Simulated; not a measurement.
**PdTe (TePd-type): zero-pressure volume and bulk modulus with PBEsol + D3(BJ)**

An exercise on one series of results from a longer session: the logs are not shown, and one member is left open.

Method: DFT PBEsol + D3(BJ), scalar-relativistic, plane waves, PAW.

## The starting structure

Symmetry: P6_3/mmc, No. 194, hexagonal system. Conventional cell: a = 4.163 Å, b = 4.163 Å, c = 5.643 Å, α = 90.00°, β = 90.00°, γ = 120.00°. Te (site symmetry -6m2) is surrounded by 6 Pd at 2.79 Å. Pd (site symmetry -3m) is surrounded by 6 Te at 2.79 Å and 2 Pd at 2.82 Å.

As a file:

```cif
data_structure
_symmetry_space_group_name_H-M 'P6_3/mmc'
_symmetry_Int_Tables_number 194
_cell_length_a 4.1628
_cell_length_b 4.1628
_cell_length_c 5.6428
_cell_angle_alpha 90.000
_cell_angle_beta 90.000
_cell_angle_gamma 120.000
_cell_volume 84.68
loop_
_atom_site_label
_atom_site_type_symbol
_atom_site_symmetry_multiplicity
_atom_site_Wyckoff_symbol
_atom_site_fract_x
_atom_site_fract_y
_atom_site_fract_z
_atom_site_occupancy
Te1 Te 2 c 0.33333 0.66667 0.25000 1
Pd1 Pd 2 a 0.00000 0.00000 0.00000 1
```

An earlier run on this cell at PBE gave 4.38 GPa at 21.171 Å³/atom (6×6×4 mesh), no gap, no moment left. The cell is compressed at this level.

The first run:

input.yaml

```yaml
crystal:
  lattice:
    - [4.1627984364, 1.0e-10, 0.0]
    - [-2.0813992183, 3.6050891967, 0.0]
    - [0.0, 0.0, 5.6427756867]
  atoms:
    - { symbol: Te, position: [0.3333333333, 0.6666666667, 0.25] }
    - { symbol: Te, position: [0.6666666667, 0.3333333333, 0.75] }
    - { symbol: Pd, position: [0.0, 0.0, 0.0], spin: 0.05 }
    - { symbol: Pd, position: [0.0, 0.0, 0.5], spin: 0.05 }
basis:
  ecutwfc: 420
  ecutrho_ratio: 4
kpoints:
  mp_grid: { grid: [6, 6, 4] }
hamiltonian:
  xc: pbesol
  dispersion: d3bj
scf:
  occupations: { method: gaussian, width: 0.05 }
output:
  forces: true
  stress: true
  eigenvalues: true
  populations: true
magnetization:
  spin_polarized: true
relax:
  f_tol: 0.02
  max_steps: 40
  cell: { stress_tol: 0.2, fix: [volume] }
checkpoint:
  read: start.run
  write: ck
  compress: false
  write_wavefunctions: false
  write_every: 100000
```

start.run holds the state of a PBE run on this cell.

Run with:

```sh
$ dft run input.yaml --threads 4 --pin off --max-ram 8192MiB --backend cpu --events-out ev --progress --plain --runs-dir out
```

Steps of the session up to this table: At the given cell; Stepping to 20.449 Å³/atom; Stepping to 20.252 Å³/atom; Volume × 0.98 of the new zero; Volume × 1.02 of the new zero; Volume × 0.96 of the new zero; Volume × 1.04 of the new zero.

One of the session's tables, all rows but one given; the rest of the session is left out.

It belongs to the step «Energy and pressure against volume». 

```
volume (Å³/atom)  energy (meV/atom)  pressure (GPa)
          19.442              14.31            5.91
          19.847               3.45            2.79
          20.252               0.00            0.02
          20.657                  ?               ?
          21.062              12.13           -4.58
```

Estimate the missing values for volume (Å³/atom) = 20.657.

Worked estimate for «energy (meV/atom)». A straight line through the neighbours (20.252, 0.00) and (21.062, 12.13) gives 0.00 + (12.13 − 0.00) × (20.657 − 20.252) / (21.062 − 20.252) = 6.07; a parabola fitted to 3 rows on both sides gives 2.89.

The run gave: energy (meV/atom): 3.14; pressure (GPa): -2.42. In «energy (meV/atom)» the line misses by +2.93 and the parabola by -0.25.

Caveats from the session: Warnings in the runs' records: seeded moment not kept.

Timing: 8 of the runs behind this (inputs of 4 atoms) took 5.5 to 7.2 s of wall time each (median 6.3 s), on 4 threads of Arm Neoverse V1. Among them: PBE fixed-volume relaxation, 6.5 s. The hosts were shared with other jobs. The program was a development build.
